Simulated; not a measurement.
**Field gradients of GeSe2O6 from run to run**

Cell of run 1: a computed structure from the Materials Project (it need not be an observed phase), atoms as given.

Space group Pa-3 (No. 205); a = 7.7981 Å.

```
site  Wyckoff  site symmetry       x       y       z
  Ge       4b           .-3.  0.5000  0.5000  0.5000
  Se       8c            .3.  0.8301  0.6699  0.3301
   O      24d              1  0.7389  0.5285  0.4725
```

One atom of each set is listed.

All runs are DFT with the program (plane waves and PAW, scalar-relativistic unless spin–orbit coupling is named, Γ-centred meshes, Fermi–Dirac smearing where given) in this cell.

Run 1: PBE, atoms as given; 420 eV, 3×3×3 k-points, smearing 0.02 eV.
Run 2: r2SCAN, atoms as given; 500 eV, 3×3×3 k-points, smearing 0.02 eV.
Run 3: PBE, atoms as given; 550 eV, 3×3×3 k-points, smearing 0.02 eV.

Task: What does each run give, and what moves the gradients most?

Result: 

| run | Ge V_zz (η) | Se V_zz (η) | O V_zz (η) |
| --- | --- | --- | --- |
| 1 | 0.43 (0.00) | -32.0 (0.00) | 14.33 (0.49) |
| 2 | 0.48 (0.00) | -33.8 (0.00) | 14.95 (0.48) |
| 3 | 0.44 (0.00) | -32.0 (0.00) | 14.35 (0.49) |

V_zz in 10²¹ V/m². Against run 1, the gradient tensors on these sites move by at most 1.77 in run 2 (Se), 0.03 in run 3 (O). Taken one at a time, the functional (r2SCAN with its higher cutoff) moves the tensors on these sites by up to 1.77 (largest principal value of the change, on Se), the cutoff by 0.03 (O).

In runs 1, 3 the atoms aren't at the calculated equilibrium (largest force 0.64, 0.64 eV/Å). The cell isn't the equilibrium one in runs 1, 3 (calculated pressure 6, 6 GPa), and the entry's cell may itself be off.

Time and hardware: 3 timed runs behind this (inputs of 36 atoms) needed 52 to 97 s of wall time each, on one thread of Arm Neoverse V1. Launch command: `dft run input.yaml --threads 1 --pin off --max-ram 2560MiB --backend cpu --events-out ev --progress --plain --runs-dir out`. The hosts were shared, so the times are rough. The program was a development build.
